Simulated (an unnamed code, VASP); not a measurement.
# Cross-check of InAs between VASP and the unnamed code, part 2 of 5

One calculation is typed for both programs; each brings its own data sets. How far apart do they land? Of the first pair: The structure shown is the end of the unnamed-code relaxation below.

VASP 6.6.1 and the unnamed code.

So far: The starting structure; the unnamed code: relaxation, LDA.

## Step 3: VASP: single point, LDA, cell relaxed in part, pair 1

Level of this step: LDA; plane waves and PAW (As, In_d) (VASP).

The same cell, functional (in two slightly different forms), mesh and smearing now go to VASP, with its own data sets.

Lines of VASP's logs that name or quote its potential files are left out.

INCAR reads:

```
SYSTEM = InAs
PREC = Accurate
ENCUT = 500
EDIFF = 1E-06
NELM = 120
ISMEAR = 0
SIGMA = 0.015
LREAL = .FALSE.
ALGO = Normal
GGA = PW92
NBANDS = 15
LORBIT = 11
LWAVE = .FALSE.
LCHARG = .FALSE.
ISIF = 2
ISYM = 2
LASPH = .TRUE.
GGA_COMPAT = .FALSE.
EFERMI = MIDGAP
KPAR = 2
```

POSCAR reads:

```
InAs
1.0
   -0.0621976159      2.9544752841      3.0773911811
    2.9544752841     -0.0621976159      3.0773911811
    2.8922776681      2.8922776681      0.0000000000
As In
1 1
Direct
    0.7463995155      0.7463995155      0.7535890808
    0.0036004845      0.0036004845      0.9963881118
```

KPOINTS reads:

```
Points of the shifted mesh
1728
Reciprocal
 0.0416666667  0.0416666667  0.0416666667 1
 0.0416666667  0.0416666667  0.1250000000 1
 0.0416666667  0.0416666667  0.2083333333 1
 0.0416666667  0.0416666667  0.2916666667 1
 0.0416666667  0.0416666667  0.3750000000 1
 0.0416666667  0.0416666667  0.4583333333 1
 0.0416666667  0.0416666667  0.5416666667 1
 0.0416666667  0.0416666667  0.6250000000 1
 0.0416666667  0.0416666667  0.7083333333 1
 0.0416666667  0.0416666667  0.7916666667 1
 0.0416666667  0.0416666667  0.8750000000 1
 0.0416666667  0.0416666667  0.9583333333 1
 0.0416666667  0.1250000000  0.0416666667 1
 0.0416666667  0.1250000000  0.1250000000 1
 0.0416666667  0.1250000000  0.2083333333 1
 0.0416666667  0.1250000000  0.2916666667 1
 0.0416666667  0.1250000000  0.3750000000 1
 0.0416666667  0.1250000000  0.4583333333 1
 0.0416666667  0.1250000000  0.5416666667 1
 0.0416666667  0.1250000000  0.6250000000 1
 0.0416666667  0.1250000000  0.7083333333 1
 0.0416666667  0.1250000000  0.7916666667 1
 0.0416666667  0.1250000000  0.8750000000 1
 0.0416666667  0.1250000000  0.9583333333 1
 0.0416666667  0.2083333333  0.0416666667 1
 0.0416666667  0.2083333333  0.1250000000 1
 0.0416666667  0.2083333333  0.2083333333 1
 0.0416666667  0.2083333333  0.2916666667 1
 0.0416666667  0.2083333333  0.3750000000 1
 0.0416666667  0.2083333333  0.4583333333 1
 0.0416666667  0.2083333333  0.5416666667 1
 0.0416666667  0.2083333333  0.6250000000 1
 0.0416666667  0.2083333333  0.7083333333 1
 0.0416666667  0.2083333333  0.7916666667 1
 0.0416666667  0.2083333333  0.8750000000 1
 0.0416666667  0.2083333333  0.9583333333 1
 0.0416666667  0.2916666667  0.0416666667 1
 0.0416666667  0.2916666667  0.1250000000 1
 0.0416666667  0.2916666667  0.2083333333 1
 0.0416666667  0.2916666667  0.2916666667 1
 0.0416666667  0.2916666667  0.3750000000 1
 0.0416666667  0.2916666667  0.4583333333 1
 0.0416666667  0.2916666667  0.5416666667 1
 0.0416666667  0.2916666667  0.6250000000 1
 0.0416666667  0.2916666667  0.7083333333 1
 0.0416666667  0.2916666667  0.7916666667 1
 0.0416666667  0.2916666667  0.8750000000 1
 0.0416666667  0.2916666667  0.9583333333 1
 0.0416666667  0.3750000000  0.0416666667 1
 0.0416666667  0.3750000000  0.1250000000 1
 0.0416666667  0.3750000000  0.2083333333 1
 0.0416666667  0.3750000000  0.2916666667 1
 0.0416666667  0.3750000000  0.3750000000 1
 0.0416666667  0.3750000000  0.4583333333 1
 0.0416666667  0.3750000000  0.5416666667 1
 0.0416666667  0.3750000000  0.6250000000 1
 0.0416666667  0.3750000000  0.7083333333 1
 0.0416666667  0.3750000000  0.7916666667 1
 0.0416666667  0.3750000000  0.8750000000 1
 0.0416666667  0.3750000000  0.9583333333 1
 0.0416666667  0.4583333333  0.0416666667 1
 0.0416666667  0.4583333333  0.1250000000 1
 0.0416666667  0.4583333333  0.2083333333 1
 0.0416666667  0.4583333333  0.2916666667 1
 0.0416666667  0.4583333333  0.3750000000 1
 0.0416666667  0.4583333333  0.4583333333 1
 0.0416666667  0.4583333333  0.5416666667 1
 0.0416666667  0.4583333333  0.6250000000 1
 0.0416666667  0.4583333333  0.7083333333 1
 0.0416666667  0.4583333333  0.7916666667 1
 0.0416666667  0.4583333333  0.8750000000 1
 0.0416666667  0.4583333333  0.9583333333 1
 0.0416666667  0.5416666667  0.0416666667 1
 0.0416666667  0.5416666667  0.1250000000 1
 0.0416666667  0.5416666667  0.2083333333 1
 0.0416666667  0.5416666667  0.2916666667 1
 0.0416666667  0.5416666667  0.3750000000 1
 0.0416666667  0.5416666667  0.4583333333 1
 0.0416666667  0.5416666667  0.5416666667 1
 0.0416666667  0.5416666667  0.6250000000 1
 0.0416666667  0.5416666667  0.7083333333 1
 0.0416666667  0.5416666667  0.7916666667 1
 0.0416666667  0.5416666667  0.8750000000 1
 0.0416666667  0.5416666667  0.9583333333 1
 0.0416666667  0.6250000000  0.0416666667 1
 0.0416666667  0.6250000000  0.1250000000 1
 0.0416666667  0.6250000000  0.2083333333 1
 0.0416666667  0.6250000000  0.2916666667 1
 0.0416666667  0.6250000000  0.3750000000 1
 0.0416666667  0.6250000000  0.4583333333 1
 0.0416666667  0.6250000000  0.5416666667 1
 0.0416666667  0.6250000000  0.6250000000 1
 0.0416666667  0.6250000000  0.7083333333 1
 0.0416666667  0.6250000000  0.7916666667 1
 0.0416666667  0.6250000000  0.8750000000 1
 0.0416666667  0.6250000000  0.9583333333 1
 0.0416666667  0.7083333333  0.0416666667 1
 0.0416666667  0.7083333333  0.1250000000 1
 0.0416666667  0.7083333333  0.2083333333 1
 0.0416666667  0.7083333333  0.2916666667 1
 0.0416666667  0.7083333333  0.3750000000 1
 0.0416666667  0.7083333333  0.4583333333 1
 0.0416666667  0.7083333333  0.5416666667 1
 0.0416666667  0.7083333333  0.6250000000 1
 0.0416666667  0.7083333333  0.7083333333 1
 0.0416666667  0.7083333333  0.7916666667 1
 0.0416666667  0.7083333333  0.8750000000 1
 0.0416666667  0.7083333333  0.9583333333 1
 0.0416666667  0.7916666667  0.0416666667 1
 0.0416666667  0.7916666667  0.1250000000 1
 0.0416666667  0.7916666667  0.2083333333 1
 0.0416666667  0.7916666667  0.2916666667 1
[... 1390 lines left out ...]
 0.8750000000  0.4583333333  0.1250000000 1
 0.8750000000  0.4583333333  0.2083333333 1
 0.8750000000  0.4583333333  0.2916666667 1
 0.8750000000  0.4583333333  0.3750000000 1
 0.8750000000  0.4583333333  0.4583333333 1
 0.8750000000  0.4583333333  0.5416666667 1
 0.8750000000  0.4583333333  0.6250000000 1
 0.8750000000  0.4583333333  0.7083333333 1
 0.8750000000  0.4583333333  0.7916666667 1
 0.8750000000  0.4583333333  0.8750000000 1
 0.8750000000  0.4583333333  0.9583333333 1
 0.8750000000  0.5416666667  0.0416666667 1
 0.8750000000  0.5416666667  0.1250000000 1
 0.8750000000  0.5416666667  0.2083333333 1
 0.8750000000  0.5416666667  0.2916666667 1
 0.8750000000  0.5416666667  0.3750000000 1
 0.8750000000  0.5416666667  0.4583333333 1
 0.8750000000  0.5416666667  0.5416666667 1
 0.8750000000  0.5416666667  0.6250000000 1
 0.8750000000  0.5416666667  0.7083333333 1
 0.8750000000  0.5416666667  0.7916666667 1
 0.8750000000  0.5416666667  0.8750000000 1
 0.8750000000  0.5416666667  0.9583333333 1
 0.8750000000  0.6250000000  0.0416666667 1
 0.8750000000  0.6250000000  0.1250000000 1
 0.8750000000  0.6250000000  0.2083333333 1
 0.8750000000  0.6250000000  0.2916666667 1
 0.8750000000  0.6250000000  0.3750000000 1
 0.8750000000  0.6250000000  0.4583333333 1
 0.8750000000  0.6250000000  0.5416666667 1
 0.8750000000  0.6250000000  0.6250000000 1
 0.8750000000  0.6250000000  0.7083333333 1
 0.8750000000  0.6250000000  0.7916666667 1
 0.8750000000  0.6250000000  0.8750000000 1
 0.8750000000  0.6250000000  0.9583333333 1
 0.8750000000  0.7083333333  0.0416666667 1
 0.8750000000  0.7083333333  0.1250000000 1
 0.8750000000  0.7083333333  0.2083333333 1
 0.8750000000  0.7083333333  0.2916666667 1
 0.8750000000  0.7083333333  0.3750000000 1
 0.8750000000  0.7083333333  0.4583333333 1
 0.8750000000  0.7083333333  0.5416666667 1
 0.8750000000  0.7083333333  0.6250000000 1
 0.8750000000  0.7083333333  0.7083333333 1
 0.8750000000  0.7083333333  0.7916666667 1
 0.8750000000  0.7083333333  0.8750000000 1
 0.8750000000  0.7083333333  0.9583333333 1
 0.8750000000  0.7916666667  0.0416666667 1
 0.8750000000  0.7916666667  0.1250000000 1
 0.8750000000  0.7916666667  0.2083333333 1
 0.8750000000  0.7916666667  0.2916666667 1
 0.8750000000  0.7916666667  0.3750000000 1
 0.8750000000  0.7916666667  0.4583333333 1
 0.8750000000  0.7916666667  0.5416666667 1
 0.8750000000  0.7916666667  0.6250000000 1
 0.8750000000  0.7916666667  0.7083333333 1
 0.8750000000  0.7916666667  0.7916666667 1
 0.8750000000  0.7916666667  0.8750000000 1
 0.8750000000  0.7916666667  0.9583333333 1
 0.8750000000  0.8750000000  0.0416666667 1
 0.8750000000  0.8750000000  0.1250000000 1
 0.8750000000  0.8750000000  0.2083333333 1
 0.8750000000  0.8750000000  0.2916666667 1
 0.8750000000  0.8750000000  0.3750000000 1
 0.8750000000  0.8750000000  0.4583333333 1
 0.8750000000  0.8750000000  0.5416666667 1
 0.8750000000  0.8750000000  0.6250000000 1
 0.8750000000  0.8750000000  0.7083333333 1
 0.8750000000  0.8750000000  0.7916666667 1
 0.8750000000  0.8750000000  0.8750000000 1
 0.8750000000  0.8750000000  0.9583333333 1
 0.8750000000  0.9583333333  0.0416666667 1
 0.8750000000  0.9583333333  0.1250000000 1
 0.8750000000  0.9583333333  0.2083333333 1
 0.8750000000  0.9583333333  0.2916666667 1
 0.8750000000  0.9583333333  0.3750000000 1
 0.8750000000  0.9583333333  0.4583333333 1
 0.8750000000  0.9583333333  0.5416666667 1
 0.8750000000  0.9583333333  0.6250000000 1
 0.8750000000  0.9583333333  0.7083333333 1
 0.8750000000  0.9583333333  0.7916666667 1
 0.8750000000  0.9583333333  0.8750000000 1
 0.8750000000  0.9583333333  0.9583333333 1
 0.9583333333  0.0416666667  0.0416666667 1
 0.9583333333  0.0416666667  0.1250000000 1
 0.9583333333  0.0416666667  0.2083333333 1
 0.9583333333  0.0416666667  0.2916666667 1
 0.9583333333  0.0416666667  0.3750000000 1
 0.9583333333  0.0416666667  0.4583333333 1
 0.9583333333  0.0416666667  0.5416666667 1
 0.9583333333  0.0416666667  0.6250000000 1
 0.9583333333  0.0416666667  0.7083333333 1
 0.9583333333  0.0416666667  0.7916666667 1
 0.9583333333  0.0416666667  0.8750000000 1
 0.9583333333  0.0416666667  0.9583333333 1
 0.9583333333  0.1250000000  0.0416666667 1
 0.9583333333  0.1250000000  0.1250000000 1
 0.9583333333  0.1250000000  0.2083333333 1
 0.9583333333  0.1250000000  0.2916666667 1
 0.9583333333  0.1250000000  0.3750000000 1
 0.9583333333  0.1250000000  0.4583333333 1
 0.9583333333  0.1250000000  0.5416666667 1
 0.9583333333  0.1250000000  0.6250000000 1
 0.9583333333  0.1250000000  0.7083333333 1
 0.9583333333  0.1250000000  0.7916666667 1
 0.9583333333  0.1250000000  0.8750000000 1
 0.9583333333  0.1250000000  0.9583333333 1
 0.9583333333  0.2083333333  0.0416666667 1
 0.9583333333  0.2083333333  0.1250000000 1
 0.9583333333  0.2083333333  0.2083333333 1
 0.9583333333  0.2083333333  0.2916666667 1
 0.9583333333  0.2083333333  0.3750000000 1
 0.9583333333  0.2083333333  0.4583333333 1
 0.9583333333  0.2083333333  0.5416666667 1
 0.9583333333  0.2083333333  0.6250000000 1
 0.9583333333  0.2083333333  0.7083333333 1
 0.9583333333  0.2083333333  0.7916666667 1
 0.9583333333  0.2083333333  0.8750000000 1
 0.9583333333  0.2083333333  0.9583333333 1
 0.9583333333  0.2916666667  0.0416666667 1
 0.9583333333  0.2916666667  0.1250000000 1
 0.9583333333  0.2916666667  0.2083333333 1
 0.9583333333  0.2916666667  0.2916666667 1
 0.9583333333  0.2916666667  0.3750000000 1
 0.9583333333  0.2916666667  0.4583333333 1
 0.9583333333  0.2916666667  0.5416666667 1
 0.9583333333  0.2916666667  0.6250000000 1
 0.9583333333  0.2916666667  0.7083333333 1
 0.9583333333  0.2916666667  0.7916666667 1
 0.9583333333  0.2916666667  0.8750000000 1
 0.9583333333  0.2916666667  0.9583333333 1
 0.9583333333  0.3750000000  0.0416666667 1
 0.9583333333  0.3750000000  0.1250000000 1
 0.9583333333  0.3750000000  0.2083333333 1
 0.9583333333  0.3750000000  0.2916666667 1
 0.9583333333  0.3750000000  0.3750000000 1
 0.9583333333  0.3750000000  0.4583333333 1
 0.9583333333  0.3750000000  0.5416666667 1
 0.9583333333  0.3750000000  0.6250000000 1
 0.9583333333  0.3750000000  0.7083333333 1
 0.9583333333  0.3750000000  0.7916666667 1
 0.9583333333  0.3750000000  0.8750000000 1
 0.9583333333  0.3750000000  0.9583333333 1
 0.9583333333  0.4583333333  0.0416666667 1
 0.9583333333  0.4583333333  0.1250000000 1
 0.9583333333  0.4583333333  0.2083333333 1
 0.9583333333  0.4583333333  0.2916666667 1
 0.9583333333  0.4583333333  0.3750000000 1
 0.9583333333  0.4583333333  0.4583333333 1
 0.9583333333  0.4583333333  0.5416666667 1
 0.9583333333  0.4583333333  0.6250000000 1
 0.9583333333  0.4583333333  0.7083333333 1
 0.9583333333  0.4583333333  0.7916666667 1
 0.9583333333  0.4583333333  0.8750000000 1
 0.9583333333  0.4583333333  0.9583333333 1
 0.9583333333  0.5416666667  0.0416666667 1
 0.9583333333  0.5416666667  0.1250000000 1
 0.9583333333  0.5416666667  0.2083333333 1
 0.9583333333  0.5416666667  0.2916666667 1
 0.9583333333  0.5416666667  0.3750000000 1
 0.9583333333  0.5416666667  0.4583333333 1
 0.9583333333  0.5416666667  0.5416666667 1
 0.9583333333  0.5416666667  0.6250000000 1
 0.9583333333  0.5416666667  0.7083333333 1
 0.9583333333  0.5416666667  0.7916666667 1
 0.9583333333  0.5416666667  0.8750000000 1
 0.9583333333  0.5416666667  0.9583333333 1
 0.9583333333  0.6250000000  0.0416666667 1
 0.9583333333  0.6250000000  0.1250000000 1
 0.9583333333  0.6250000000  0.2083333333 1
 0.9583333333  0.6250000000  0.2916666667 1
 0.9583333333  0.6250000000  0.3750000000 1
 0.9583333333  0.6250000000  0.4583333333 1
 0.9583333333  0.6250000000  0.5416666667 1
 0.9583333333  0.6250000000  0.6250000000 1
 0.9583333333  0.6250000000  0.7083333333 1
 0.9583333333  0.6250000000  0.7916666667 1
 0.9583333333  0.6250000000  0.8750000000 1
 0.9583333333  0.6250000000  0.9583333333 1
 0.9583333333  0.7083333333  0.0416666667 1
 0.9583333333  0.7083333333  0.1250000000 1
 0.9583333333  0.7083333333  0.2083333333 1
 0.9583333333  0.7083333333  0.2916666667 1
 0.9583333333  0.7083333333  0.3750000000 1
 0.9583333333  0.7083333333  0.4583333333 1
 0.9583333333  0.7083333333  0.5416666667 1
 0.9583333333  0.7083333333  0.6250000000 1
 0.9583333333  0.7083333333  0.7083333333 1
 0.9583333333  0.7083333333  0.7916666667 1
 0.9583333333  0.7083333333  0.8750000000 1
 0.9583333333  0.7083333333  0.9583333333 1
 0.9583333333  0.7916666667  0.0416666667 1
 0.9583333333  0.7916666667  0.1250000000 1
 0.9583333333  0.7916666667  0.2083333333 1
 0.9583333333  0.7916666667  0.2916666667 1
 0.9583333333  0.7916666667  0.3750000000 1
 0.9583333333  0.7916666667  0.4583333333 1
 0.9583333333  0.7916666667  0.5416666667 1
 0.9583333333  0.7916666667  0.6250000000 1
 0.9583333333  0.7916666667  0.7083333333 1
 0.9583333333  0.7916666667  0.7916666667 1
 0.9583333333  0.7916666667  0.8750000000 1
 0.9583333333  0.7916666667  0.9583333333 1
 0.9583333333  0.8750000000  0.0416666667 1
 0.9583333333  0.8750000000  0.1250000000 1
 0.9583333333  0.8750000000  0.2083333333 1
 0.9583333333  0.8750000000  0.2916666667 1
 0.9583333333  0.8750000000  0.3750000000 1
 0.9583333333  0.8750000000  0.4583333333 1
 0.9583333333  0.8750000000  0.5416666667 1
 0.9583333333  0.8750000000  0.6250000000 1
 0.9583333333  0.8750000000  0.7083333333 1
 0.9583333333  0.8750000000  0.7916666667 1
 0.9583333333  0.8750000000  0.8750000000 1
 0.9583333333  0.8750000000  0.9583333333 1
 0.9583333333  0.9583333333  0.0416666667 1
 0.9583333333  0.9583333333  0.1250000000 1
 0.9583333333  0.9583333333  0.2083333333 1
 0.9583333333  0.9583333333  0.2916666667 1
 0.9583333333  0.9583333333  0.3750000000 1
 0.9583333333  0.9583333333  0.4583333333 1
 0.9583333333  0.9583333333  0.5416666667 1
 0.9583333333  0.9583333333  0.6250000000 1
 0.9583333333  0.9583333333  0.7083333333 1
 0.9583333333  0.9583333333  0.7916666667 1
 0.9583333333  0.9583333333  0.8750000000 1
 0.9583333333  0.9583333333  0.9583333333 1
```

PAW data sets: As and In_d (LDA family, release 64).

Run with:

```bash
mpirun -np 2 vasp_std
```

The program printed:

```text
[banner, memory and clock lines left out]
running    2 mpi-ranks, on    1 nodes
 distrk:  each k-point on    1 cores,    2 groups
 distr:  one band on    1 cores,    1 groups

 POSCAR found type information on POSCAR AsIn
 POSCAR found :  2 types and       2 ions
|                                                                             |
|               ----> ADVICE to this user running VASP <----                  |
|                                                                             |
|     You enforced a specific xc type in the INCAR file but a different       |
|     [... a line on the potential file left out ...]
|     I HOPE YOU KNOW WHAT YOU ARE DOING!                                     |
|                                                                             |

 LDA part: xc-table for (Slater(with rela. corr.)+PW92), standard interpolation
 POSCAR, INCAR and KPOINTS ok, starting setup
 FFT: planning ... GRIDC
 FFT: planning ... GRID_SOFT
 FFT: planning ... GRID
 WAVECAR not read
 entering main loop
       N       E                     dE             d eps       ncg     rms          rms(c)
DAV:   1     0.112349417712E+03    0.11235E+03   -0.82337E+03 52085   0.127E+03
DAV:   2    -0.145655406342E+01   -0.11381E+03   -0.10946E+03 55760   0.303E+02
DAV:   3    -0.912266732360E+01   -0.76661E+01   -0.76213E+01 66736   0.799E+01
DAV:   4    -0.931902503311E+01   -0.19636E+00   -0.19630E+00 62764   0.142E+01
DAV:   5    -0.932800037439E+01   -0.89753E-02   -0.89752E-02 78892   0.262E+00    0.489E+00
DAV:   6    -0.904486494096E+01    0.28314E+00   -0.39069E-01 82412   0.114E+01    0.270E+00
DAV:   7    -0.900361163007E+01    0.41253E-01   -0.11909E-01 72459   0.327E+00    0.690E-01
DAV:   8    -0.900025741148E+01    0.33542E-02   -0.12722E-02 67975   0.138E+00    0.243E-01
DAV:   9    -0.900012539994E+01    0.13201E-03   -0.81979E-04 66913   0.255E-01    0.153E-01
DAV:  10    -0.900014378946E+01   -0.18390E-04   -0.12967E-04 79375   0.202E-01    0.731E-02
DAV:  11    -0.900014661638E+01   -0.28269E-05   -0.39765E-05 81290   0.122E-01    0.445E-02
DAV:  12    -0.900014407461E+01    0.25418E-05   -0.56114E-06 66597   0.320E-02    0.602E-03
DAV:  13    -0.900014413545E+01   -0.60841E-07   -0.76883E-07 34663   0.564E-03
   1 F= -.90001441E+01 E0= -.90001441E+01  d E =-.517744E-89
```

(Continued in part 3 of 5.)

[Lines on the potential files, build, host, timing and source positions are cut from VASP's logs without a mark.]

[Logs are printed without paths, hosts, clocks, repeated set-up lines and the standing remarks that a program may print on its own settings, such as how far it seeks lower states.]

[Hosts, paths, dates, database ids (printed as entryN), source tags and the programs' standing remarks are cut or masked in the printed files.]

[VASP runs that did not converge can be left out without a line of their own.]
